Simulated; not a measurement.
GaAs (P6_3mc) from a database of computed structures: a one-shot G0W0 calculation (G0W0@PBE with 271 empty bands, a screening cutoff of 120 eV and a 6×6×2 mesh). Cell and atoms come from a relaxation with r2SCAN.

Input file:
```yaml
crystal:
  lattice:
    - [3.9949088587, 0.0, 0.0]
    - [-1.9974544294, 3.4596925574, 0.0]
    - [0.0, 0.0, 6.5830333694]
  atoms:
    - { symbol: Ga, position: [0.3333333333, 0.6666666667, 1.00004648] }
    - { symbol: Ga, position: [0.6666666667, 0.3333333333, 0.50004648] }
    - { symbol: As, position: [0.3333333333, 0.6666666667, 0.37395352] }
    - { symbol: As, position: [0.6666666667, 0.3333333333, 0.87395352] }
kpoints:
  mp_grid: { grid: [6, 6, 2] }
hamiltonian:
  xc: pbe
scf:
  occupations: { method: fixed }
gw:
  n_empty_bands: 271
  ecut_chi: 120
  qp_bands: [v2, c2]
  qp_kpoints: band_edges
  screening: { model: contour_deformation }
```

Run as `dft run input.yaml --threads 2 --pin off --max-ram 2211MiB --backend cpu --events-out ev --progress --plain --runs-dir out`. It took 10 min on 2 threads of Arm Neoverse N1 (shared host); peak host memory 0.87 GiB.

The log, with set-up remarks and timings taken out:
```
Pseudopotential: Ga, paw, valence charge 13, recommended cutoff 420 eV (normal)
Pseudopotential: As, paw, valence charge 15, recommended cutoff 420 eV (normal)
Functional definition: PBE
  parameter kappa = 0.804
  parameter beta = 0.06672455060314922
  exchange = pbe_x(kappa = kappa, mu = beta*pi^2/3)
  correlation = pbe_c(beta = beta)
Crystal: 4 atoms, lattice volume = 90.985 Å³
Basis set: ecut = 420 eV, 1763 PW (Γ)
Bands: 34, of which v1, the nominal top of the filled ones, is band 28 counted from 1 (27 counted from 0)
Symmetry: 12 space group operations
Space group: P63mc (ITA 186)
k-points: 14 of 72
preconditioner: auto → Resta (q_TF=auto, 2.516 Å⁻¹)  ε∞=3.5  [insulator: Δε(μ)=0.460 eV  ℏωp=23.4 eV]
SCF 1 converged in 7 iterations: F = -17279.633029 eV  dr2 = 6.39e-9
Free energy (F): -17279.633029 eV
Fermi energy:    8.186932 eV
--- G₀W₀: contour deformation, 8 samples at zero and on the imaginary axis and 1 off it, 72 q-points, 271 empty bands' worth ---
    ik  band        ε_KS         Σx   Σc(E_QP)       V_xc       Z   E_QP_lin       E_QP  E_QP is
     0    27      8.1869   -16.7931     1.0165   -15.3416  0.7429     7.7372     7.7519  root
     0    28      8.1869   -16.7931     1.0165   -15.3416  0.7429     7.7372     7.7519  root
     0    29      8.6551   -12.1108    -3.6744   -16.0831  0.7541     8.9580     8.9530  root
     0    30      8.8885    -9.8007    -3.6186   -13.5180  0.7560     8.9876     8.9872  root
     1    27      7.4759   -16.3943     1.2703   -14.6459  0.7393     6.9805     6.9979  root ?
     1    28      7.4759   -16.3943     1.2703   -14.6459  0.7393     6.9805     6.9979  root ?
     1    29      9.6174    -9.7995    -3.8173   -13.7604  0.7529     9.7620     9.7610  root
     1    30      9.6174    -9.7995    -3.8173   -13.7604  0.7529     9.7620     9.7610  root
     2    27      7.6187   -16.3854     1.2440   -14.6793  0.7385     7.1364     7.1566  root
     2    28      7.8280   -16.5846     1.1571   -14.9733  0.7408     7.3556     7.3738  root
     2    29      9.9700    -9.8762    -3.8270   -13.8112  0.7482    10.0786    10.0781  root
     2    30     10.2625   -10.2422    -3.8473   -14.2053  0.7469    10.3789    10.3783  root
     3    27      7.0285   -16.0964     1.4127   -14.1871  0.7351     6.5138     6.5319  root
     3    28      7.0285   -16.0964     1.4127   -14.1871  0.7351     6.5138     6.5319  root
     3    29     10.5930    -9.1513    -4.0411   -13.2930  0.7458    10.6941    10.6937  root
     3    30     10.5930    -9.1513    -4.0411   -13.2930  0.7458    10.6941    10.6937  root
     4    27      6.5520   -15.5169     1.4993   -13.5166  0.7305     6.0320     6.0509  root
     4    28      7.2236   -16.3568     1.4228   -14.4441  0.7358     6.7160     6.7337  root
     4    29      9.7185    -8.1413    -3.7273   -11.8188  0.7552     9.6689     9.6688  root
     4    30     10.5665    -9.6239    -4.1217   -13.9088  0.7452    10.7311    10.7297  root
     5    27      6.3637   -15.8684     1.6898   -13.6564  0.7277     5.8204     5.8414  root
     5    28      6.3637   -15.8684     1.6898   -13.6564  0.7277     5.8204     5.8414  root
     5    29      9.8663    -8.5529    -3.7977   -12.3536  0.7533     9.8694     9.8694  root
     5    30      9.8663    -8.5529    -3.7977   -12.3536  0.7533     9.8694     9.8694  root
     6    27      5.7705   -15.0705     1.7861   -12.7500  0.7209     5.2133     5.2361  root
     6    28      6.9693   -16.2866     1.5332   -14.2512  0.7334     6.4483     6.4671  root
     6    29      9.5125    -7.8367    -3.7019   -11.4629  0.7572     9.4371     9.4367  root
     6    30     10.4826    -9.2786    -4.0842   -13.5004  0.7476    10.6212    10.6202  root
     7    27      6.0955   -15.8038     1.8041   -13.4687  0.7248     5.5421     5.5645  root
     7    28      6.0955   -15.8038     1.8041   -13.4687  0.7248     5.5421     5.5645  root
     7    29      9.4748    -8.7203    -3.6963   -12.4066  0.7552     9.4648     9.4648  root
     7    30      9.4748    -8.7203    -3.6963   -12.4066  0.7552     9.4648     9.4648  root
    11    27      6.2293   -15.8307     1.7261   -13.5905  0.7260     5.6949     5.7152  root
    11    28      6.2293   -15.8307     1.7261   -13.5905  0.7260     5.6949     5.7152  root
    11    29     10.2428    -8.9147    -3.9511   -12.9113  0.7488    10.2884    10.2882  root
    11    30     10.2428    -8.9147    -3.9511   -12.9113  0.7488    10.2884    10.2882  root
  […]
```

The points are ik 0 = (0, 0, 0) (Γ), ik 1 = (0, 0, -1/2) (A), ik 2 = (0, 1/6, 0), ik 3 = (0, 1/6, -1/2), ik 4 = (0, 1/3, 0), ik 5 = (0, 1/3, -1/2), ik 6 = (0, -1/2, 0) (M), ik 7 = (0, -1/2, -1/2) (L), ik 11 = (1/6, 1/3, -1/2), ik 12 = (1/3, 1/3, 0) (K), ik 13 = (1/3, 1/3, -1/2) (H); band 28 is the last filled one.

G0W0 moves the gap on the mesh from 0.47 eV (PBE) to 1.20 eV (direct at Γ). Renormalisation factors Z lie between 0.70 and 0.76. G0W0 here is at a finite number of bands, screening cutoff and k mesh, not at the basis limit.

No spin polarisation and no zero-point or thermal motion.

Spin-orbit coupling is left out.

For so narrow a gap this mesh doesn't settle the screening, and the bands and cutoff are finite.

With a shallow d shell on the cation, G0W0 converges slowly in bands and cutoff, so these values are in doubt.
